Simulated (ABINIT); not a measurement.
# Pb (Fm-3m) in ABINIT: settings compared

The runs below take Pb through equation of state, band structure, with PBEsol, RPBE, r2SCAN, OLYP, HCTH407.

Program: ABINIT 10.8.3 (patched build). These are calculated values, not measurements. Logs are shortened: lines on timing, memory, paths and dates and some standing lists are left out, and cuts for length are marked. The log counts tension as positive stress, the text compression.

## (1) Starting point

The structure is cubic, space group Fm-3m (No. 225). The conventional cell has a = 4.950 Å, b = 4.950 Å, c = 4.950 Å, α = 90.00°, β = 90.00°, γ = 90.00°. Pb (site symmetry m-3m) is surrounded by 12 Pb at 3.50 Å.

## (2) Equation of state, PBEsol

Input file run.abi:

```
# Datasets: one volume each
ndtset 7
getwfk -1
scalecart1 3*0.9795861087
scalecart2 3*0.9864848297
scalecart3 3*0.9932883884
scalecart4 3*1.0000000000
scalecart5 3*1.0066227096
scalecart6 3*1.0131594038
scalecart7 3*1.0196128224

# Pseudopotentials
pp_dirpath "./"
pseudos "Pb.GGA_PBE-JTH.xml"

# Structure
acell 3.5002068511 3.5002068511 3.5002068511 Angstrom
rprim
     0.0000000000     0.7071067812     0.7071067812
     0.7071067812     0.0000000000     0.7071067812
     0.7071067812     0.7071067812     0.0000000000
ntypat 1
znucl 82
natom 1
typat 1
xred
     0.0000000000     0.0000000000     0.0000000000

# Plane-wave basis
ecut 12.0
pawecutdg 24.0

# k points
kptopt 1
ngkpt 9 9 9
nshiftk 1
shiftk 0.0 0.0 0.0

# Exchange and correlation
ixc -116133

# Bands and occupations
nband 11
occopt 3
tsmear 0.05 eV

# SCF cycle
nstep 100
tolvrs 1.0e-9

# Output
iomode 3
prtwf 1
prtden 0
prteig 0
prtebands 0
enunit 2
```

Potentials or basis: JTH PAW PBE v2.0.

The run is started by

```console
$ abinit run.abi > log 2>&1
```

run.abo:

```text
.Version 10.8.3 of ABINIT
 DATASET    1 : space group Fm -3 m (#225); Bravais cF (face-center cubic)
================================================================================
 Values of the parameters that define the memory need for DATASET  1.
     intxc =       0    ionmov =       0      iscf =      17    lmnmax =      18
     lnmax =       6     mgfft =      24  mpssoang =       3    mqgrid =    3001
     natom =       1  nloc_mem =       2    nspden =       1   nspinor =       1
    nsppol =       1      nsym =      48    n1xccc =       1    ntypat =       1
    occopt =       3   xclevel =       2
       mpw =         389          nfft =       13824          nkpt =          35
 PAW method is used; the additional fine FFT grid is defined by:
   mgfftf=        30    nfftf =     27000
================================================================================
================================================================================
[... 71 lines left out ...]
 DATASET    7 : space group Fm -3 m (#225); Bravais cF (face-center cubic)
================================================================================
 Values of the parameters that define the memory need for DATASET  7.
     intxc =       0    ionmov =       0      iscf =      17    lmnmax =      18
     lnmax =       6     mgfft =      24  mpssoang =       3    mqgrid =    3001
     natom =       1  nloc_mem =       2    nspden =       1   nspinor =       1
    nsppol =       1      nsym =      48    n1xccc =       1    ntypat =       1
    occopt =       3   xclevel =       2
       mpw =         440          nfft =       13824          nkpt =          35
 PAW method is used; the additional fine FFT grid is defined by:
   mgfftf=        30    nfftf =     27000
================================================================================
================================================================================

--------------------------------------------------------------------------------
------------- Echo of variables that govern the present computation ------------
--------------------------------------------------------------------------------
 -outvars: echo values of preprocessed input variables --------
            acell      6.6144323326E+00  6.6144323326E+00  6.6144323326E+00 Bohr
              amu      2.07200000E+02
             ecut      1.20000000E+01 Hartree
           enunit           2
           getwfk          -1
              ixc     -116133
           jdtset        1    2    3    4    5    6    7
         kptrlatt        9    0    0      0    9    0      0    0    9
          kptrlen1     5.83146543E+01
          kptrlen2     5.87253344E+01
          kptrlen3     5.91303495E+01
          kptrlen4     5.95298910E+01
          kptrlen5     5.99241402E+01
          kptrlen6     6.03132689E+01
          kptrlen7     6.06974402E+01
            natom           1
            nband          11
           ndtset           7
            ngfft          24      24      24
          ngfftdg          30      30      30
             nkpt          35
            nstep         100
             nsym          48
           ntypat           1
           occopt           3
        pawecutdg      2.40000000E+01 Hartree
         pawxcdev           0
           prtden           0
        prtebands           0
           prteig           0
            rprim1     0.0000000000E+00  6.9267198023E-01  6.9267198023E-01
                       6.9267198023E-01  0.0000000000E+00  6.9267198023E-01
                       6.9267198023E-01  6.9267198023E-01  0.0000000000E+00
            rprim2     0.0000000000E+00  6.9755011263E-01  6.9755011263E-01
                       6.9755011263E-01  0.0000000000E+00  6.9755011263E-01
                       6.9755011263E-01  6.9755011263E-01  0.0000000000E+00
            rprim3     0.0000000000E+00  7.0236095512E-01  7.0236095512E-01
                       7.0236095512E-01  0.0000000000E+00  7.0236095512E-01
                       7.0236095512E-01  7.0236095512E-01  0.0000000000E+00
            rprim4     0.0000000000E+00  7.0710678120E-01  7.0710678120E-01
                       7.0710678120E-01  0.0000000000E+00  7.0710678120E-01
                       7.0710678120E-01  7.0710678120E-01  0.0000000000E+00
            rprim5     0.0000000000E+00  7.1178974407E-01  7.1178974407E-01
                       7.1178974407E-01  0.0000000000E+00  7.1178974407E-01
                       7.1178974407E-01  7.1178974407E-01  0.0000000000E+00
            rprim6     0.0000000000E+00  7.1641188486E-01  7.1641188486E-01
                       7.1641188486E-01  0.0000000000E+00  7.1641188486E-01
                       7.1641188486E-01  7.1641188486E-01  0.0000000000E+00
            rprim7     0.0000000000E+00  7.2097514092E-01  7.2097514092E-01
                       7.2097514092E-01  0.0000000000E+00  7.2097514092E-01
                       7.2097514092E-01  7.2097514092E-01  0.0000000000E+00
          spgroup         225
           tolvrs      1.00000000E-09
           tsmear      1.83746611E-03 Hartree
            typat      1
           useylm           1
            znucl       82.00000

================================================================================

 chkinp: Checking input parameters for consistency, jdtset=   1.

 chkinp: Checking input parameters for consistency, jdtset=   2.

 chkinp: Checking input parameters for consistency, jdtset=   3.

 chkinp: Checking input parameters for consistency, jdtset=   4.
[... 30 lines left out ...]
 getcut : COMMENT -
  Note that boxcut > 2.2 ; recall that boxcut=Gcut(box)/Gcut(sphere) = 2
  is sufficient for exact treatment of convolution.
  Such a large boxcut is a waste : you could raise ecut
  e.g. ecut=   16.926293 Hartrees makes boxcut=2

 Fine grid specifications (used for densities):

 getcut: wavevector=  0.0000  0.0000  0.0000  ngfft=  30  30  30
         ecut(hartree)=     24.000   => boxcut(ratio)=   2.10183

--- Pseudopotential description ------------------------------------------------
- pspini: atom type   1  psp file is ./Pb.GGA_PBE-JTH.xml
 Pseudopotential format is: paw10
 basis_size (lnmax)=  6 (lmn_size= 18), orbitals=   0   0   1   1   2   2
 Spheres core radius: rc_sph= 2.40264019
 Shapefunction is BESSEL type: shapef(r,l)=aa(1,l)*jl(q(1,l)*r)+aa(2,l)*jl(q(2,l)*r)
 Radius for shape functions =  2.00872932
 Compensation charge density is not taken into account in XC energy/potential

   3.29629720E+02                                ecore*ucvol(ha*bohr**3)
--------------------------------------------------------------------------------

================================================================================

--- !BeginCycle
iteration_state: {dtset: 1, }
solver: {iscf: 17, nstep: 100, nline: 4, wfoptalg: 10, }
tolerances: {tolvrs: 1.00E-09, }
...

     iter   Etot(hartree)      deltaE(h)  residm     nres2
 ETOT  1  -60.858233905136    -6.086E+01 2.753E+00 3.548E-01
 ETOT  2  -61.234779455108    -3.765E-01 1.065E-01 1.917E-01
 ETOT  3  -61.234367356915     4.121E-04 1.205E-02 3.817E-02
 ETOT  4  -61.234417145542    -4.979E-05 2.568E-02 6.612E-03
 ETOT  5  -61.234425008071    -7.863E-06 8.074E-03 1.219E-04
 ETOT  6  -61.234426687317    -1.679E-06 3.659E-03 4.711E-05
 ETOT  7  -61.234426525320     1.620E-07 1.417E-03 5.076E-06
 ETOT  8  -61.234426512583     1.274E-08 9.854E-04 5.663E-08
 ETOT  9  -61.234426518600    -6.016E-09 4.431E-04 6.160E-08
 ETOT 10  -61.234426518679    -7.974E-11 2.822E-04 1.388E-09
 ETOT 11  -61.234426518764    -8.447E-11 1.396E-04 3.902E-10
[... 1220 lines left out ...]
 Cartesian components of stress tensor (hartree/bohr^3)
  sigma(1 1)=  1.63105157E-04  sigma(3 2)=  0.00000000E+00
  sigma(2 2)=  1.63105157E-04  sigma(3 1)=  0.00000000E+00
  sigma(3 3)=  1.63105157E-04  sigma(2 1)=  0.00000000E+00

-Cartesian components of stress tensor (GPa)         [Pressure= -4.7987E+00 GPa]
- sigma(1 1)=  4.79871939E+00  sigma(3 2)=  0.00000000E+00
- sigma(2 2)=  4.79871939E+00  sigma(3 1)=  0.00000000E+00
- sigma(3 3)=  4.79871939E+00  sigma(2 1)=  0.00000000E+00

== END DATASET(S) ==============================================================
================================================================================

 -outvars: echo values of variables after computation  --------
            acell      6.6144323326E+00  6.6144323326E+00  6.6144323326E+00 Bohr
           etotal1    -6.1234426519E+01
           etotal2    -6.1234727638E+01
           etotal3    -6.1234873686E+01
           etotal4    -6.1234893901E+01
           etotal5    -6.1234740992E+01
           etotal6    -6.1234473437E+01
           etotal7    -6.1234128648E+01
            fcart1    -0.0000000000E+00 -0.0000000000E+00 -0.0000000000E+00
            fcart2    -0.0000000000E+00 -0.0000000000E+00 -0.0000000000E+00
            fcart3    -0.0000000000E+00 -0.0000000000E+00 -0.0000000000E+00
            fcart4    -0.0000000000E+00 -0.0000000000E+00 -0.0000000000E+00
            fcart5    -0.0000000000E+00 -0.0000000000E+00 -0.0000000000E+00
            fcart6    -0.0000000000E+00 -0.0000000000E+00 -0.0000000000E+00
            fcart7    -0.0000000000E+00 -0.0000000000E+00 -0.0000000000E+00
            rprim1     0.0000000000E+00  6.9267198023E-01  6.9267198023E-01
                       6.9267198023E-01  0.0000000000E+00  6.9267198023E-01
                       6.9267198023E-01  6.9267198023E-01  0.0000000000E+00
            rprim2     0.0000000000E+00  6.9755011263E-01  6.9755011263E-01
                       6.9755011263E-01  0.0000000000E+00  6.9755011263E-01
                       6.9755011263E-01  6.9755011263E-01  0.0000000000E+00
            rprim3     0.0000000000E+00  7.0236095512E-01  7.0236095512E-01
                       7.0236095512E-01  0.0000000000E+00  7.0236095512E-01
[... 9 lines left out ...]
                       7.1641188486E-01  7.1641188486E-01  0.0000000000E+00
            rprim7     0.0000000000E+00  7.2097514092E-01  7.2097514092E-01
                       7.2097514092E-01  0.0000000000E+00  7.2097514092E-01
                       7.2097514092E-01  7.2097514092E-01  0.0000000000E+00
           strten1    -2.2497783938E-05 -2.2497783938E-05 -2.2497783938E-05
                       0.0000000000E+00  0.0000000000E+00  0.0000000000E+00
           strten2     1.9627648934E-05  1.9627648934E-05  1.9627648934E-05
                       0.0000000000E+00  0.0000000000E+00  0.0000000000E+00
           strten3     5.6270580550E-05  5.6270580550E-05  5.6270580550E-05
                       0.0000000000E+00  0.0000000000E+00  0.0000000000E+00
           strten4     8.7008044499E-05  8.7008044499E-05  8.7008044499E-05
                       0.0000000000E+00  0.0000000000E+00  0.0000000000E+00
           strten5     1.1621123656E-04  1.1621123656E-04  1.1621123656E-04
                       0.0000000000E+00  0.0000000000E+00  0.0000000000E+00
           strten6     1.4179820897E-04  1.4179820897E-04  1.4179820897E-04
                       0.0000000000E+00  0.0000000000E+00  0.0000000000E+00
           strten7     1.6310515684E-04  1.6310515684E-04  1.6310515684E-04
                       0.0000000000E+00  0.0000000000E+00  0.0000000000E+00
 Calculation completed.
```

Wall time 31 s (1 thread of Intel Xeon 6975P-C (Granite Rapids), shared host); peak memory 0.12 GiB.

What came out:

- Equilibrium volume: 30.01 Å³/atom
- Bulk modulus: 50 GPa
- Pressure derivative of the bulk modulus: 4.3 (rough: it moves with the points fitted)

Energy against volume, from the lowest point:
```tsv
volume (Å³/atom)	energy (meV/atom)
28.503	12.72
29.110	4.52
29.716	0.55
30.323	0.00
30.929	4.16
31.535	11.44
32.142	20.82
```

Caveat: the cutoff is too short for stress, so the log's stress isn't used; pressures at fixed basis lie under the slope of the energies; the PAW data sets were made with another functional, which shifts forces and pressure a little. The run has no spin-orbit coupling, so splittings on Pb are missing.

## (3) Band structure, RPBE

Input file run.abi:

```
# Datasets: ground state, then fixed potential
ndtset 2

# Pseudopotentials
pp_dirpath "./"
pseudos "Pb.GGA_PBE-JTH_sp.xml"

# Structure
acell 3*1.0
rprim
     0.0000000000     4.6771099530     4.6771099530
     4.6771099530     0.0000000000     4.6771099530
     4.6771099530     4.6771099530     0.0000000000
ntypat 1
znucl 82
natom 1
typat 1
xred
     0.0000000000     0.0000000000     0.0000000000

# Plane-wave basis
ecut 15.0
pawecutdg 30.0

# Exchange and correlation
ixc 15

# Bands and occupations
occopt 3
tsmear 0.05 eV

# SCF cycle
nstep 100

# Output
iomode 3
prtwf 0
prteig 0
prtebands 0
enunit 2
prtden1 1

# Dataset 1
kptopt1 1
ngkpt1 9 9 9
nshiftk1 1
shiftk1 0.0 0.0 0.0
nband1 6
tolvrs1 1.0e-9

# Dataset 2: bands along G-X-W-K-G-L-U-W-L-K
iscf2 -2
getden2 1
nband2 10
nbdbuf2 2
tolwfr2 1.0e-12
kptopt2 -9
ndivsm2 5
prteig2 1
prtvol2 -3
kptbounds2
     0.0000000000     0.0000000000     0.0000000000
     0.5000000000     0.0000000000     0.5000000000
     0.5000000000     0.2500000000     0.7500000000
     0.3750000000     0.3750000000     0.7500000000
     0.0000000000     0.0000000000     0.0000000000
     0.5000000000     0.5000000000     0.5000000000
     0.6250000000     0.2500000000     0.6250000000
     0.5000000000     0.2500000000     0.7500000000
     0.5000000000     0.5000000000     0.5000000000
     0.3750000000     0.3750000000     0.7500000000
```

Potentials or basis: JTH PAW PBE v2.0 sp.

The run is started by

```console
$ abinit run.abi > log 2>&1
```

It took 6.1 s on 1 thread of Intel Xeon 6975P-C (Granite Rapids), shared host; peak memory 0.11 GiB.

The run converged. Its results:

```yaml
Free_energy: -99.6908 eV
Pressure: 3.9 GPa
Band_gap_on_the_k_mesh: none (metal or under the smearing width)
Valence_electrons_inside_the_program's_atomic_spheres: Pb 2.67 (radii [1.5418] Å)
```

Levels at the corners of the path, in eV from the Fermi level:
```
point  band 1  band 2  band 3  band 4  band 5  band 6  band 7
    Γ  -11.61    7.65    7.65    7.65    8.91    8.91    8.91
    X   -6.60   -3.12    2.31    2.31    5.27    6.15   10.37
    W   -6.45   -1.24   -1.24    0.40    9.53    9.53    9.53
    K   -6.65   -2.15   -1.11    3.21    6.21    9.32   10.23
    Γ  -11.61    7.65    7.65    7.65    8.91    8.91    8.91
    L   -8.05   -4.07    5.85    5.85    8.16    8.62    8.62
    U   -6.65   -2.15   -1.11    3.21    6.21    9.32   10.23
    W   -6.45   -1.24   -1.24    0.40    9.53    9.53    9.53
    L   -8.05   -4.07    5.85    5.85    8.16    8.62    8.62
    K   -6.65   -2.15   -1.11    3.21    6.21    9.32   10.23
```

Caveat: the PAW data sets were made with another functional, which shifts forces and pressure a little; spin-orbit coupling is left out, which moves the levels of the heavy elements; this set keeps more shells in the core, which shifts pressures and gaps.

## (4) Band structure, r2SCAN

Changes to run.abi since step 3:

```diff
@@ -5,10 +5,10 @@
 pp_dirpath "./"
-pseudos "Pb.GGA_PBE-JTH_sp.xml"
+pseudos "82_Pb_14_3.0_3.1_pbe_n_v1.0.psp8"
 
 # Structure
-acell 3*1.0
+acell 3*1.0 Angstrom
 rprim
-     0.0000000000     4.6771099530     4.6771099530
-     4.6771099530     0.0000000000     4.6771099530
-     4.6771099530     4.6771099530     0.0000000000
+     0.0000000000     2.4750200000     2.4750200000
+     2.4750200000     0.0000000000     2.4750200000
+     2.4750200000     2.4750200000     0.0000000000
 ntypat 1
@@ -17,3 +17,3 @@
 typat 1
-xred
+xcart
      0.0000000000     0.0000000000     0.0000000000
@@ -21,7 +21,9 @@
 # Plane-wave basis
-ecut 15.0
-pawecutdg 30.0
+ecut 26.0
 
 # Exchange and correlation
-ixc 15
+ixc -497498
+usekden 1
+nc_xccc_gspace 1
+boxcutmin 3.0
 
@@ -39,4 +41,5 @@
 prtebands 0
-enunit 2
+enunit 1
 prtden1 1
+prtkden1 1
 
@@ -47,3 +50,3 @@
 shiftk1 0.0 0.0 0.0
-nband1 6
+nband1 11
 tolvrs1 1.0e-9
@@ -53,3 +56,4 @@
 getden2 1
-nband2 10
+getkden2 1
+nband2 15
 nbdbuf2 2
@@ -57,3 +61,3 @@
 kptopt2 -9
-ndivsm2 5
+ndivsm2 6
 prteig2 1
```

Potentials or basis: SPMS NC PBE v1.0.

The run is started by

```console
$ abinit run.abi > log 2>&1
```

It took 4.4 min on 1 thread of Intel Xeon 6975P-C (Granite Rapids), shared host; peak memory 0.12 GiB.

Results (log left out):

| Item | Value |
| --- | --- |
| Free energy | -1733.6324 eV |
| Pressure | -0.4 GPa |
| Band gap on the k mesh | none (metal or under the smearing width) |
| Valence electrons inside the program's atomic spheres | Pb 9.72 (radii [1.0584] Å) |

Levels at the corners of the path, in eV from the Fermi level:
| point | band 5 | band 6 | band 7 | band 8 | band 9 | band 10 |
| --- | --- | --- | --- | --- | --- | --- |
| Γ | -16.77 | -12.38 | 7.64 | 7.64 | 7.64 | 10.89 |
| X | -16.57 | -7.43 | -3.24 | 2.25 | 2.25 | 6.15 |
| W | -16.57 | -7.36 | -1.24 | -1.24 | 0.60 | 11.63 |
| K | -16.62 | -7.53 | -2.20 | -1.02 | 3.20 | 7.30 |
| Γ | -16.77 | -12.38 | 7.64 | 7.64 | 7.64 | 10.89 |
| L | -16.61 | -8.79 | -4.15 | 5.79 | 5.79 | 10.01 |
| U | -16.62 | -7.53 | -2.20 | -1.02 | 3.20 | 7.30 |
| W | -16.57 | -7.36 | -1.24 | -1.24 | 0.60 | 11.63 |
| L | -16.61 | -8.79 | -4.15 | 5.79 | 5.79 | 10.01 |
| K | -16.62 | -7.53 | -2.20 | -1.02 | 3.20 | 7.30 |

Caveat: a meta-GGA on potentials with a model core is unreliable; a meta-GGA on norm-conserving files made for a GGA shifts volumes by about 1 %; the potentials were made for another functional, which shifts forces and pressure; spin-orbit coupling is left out, which moves the levels of the heavy elements.

(Continued in part 2 of 2.)
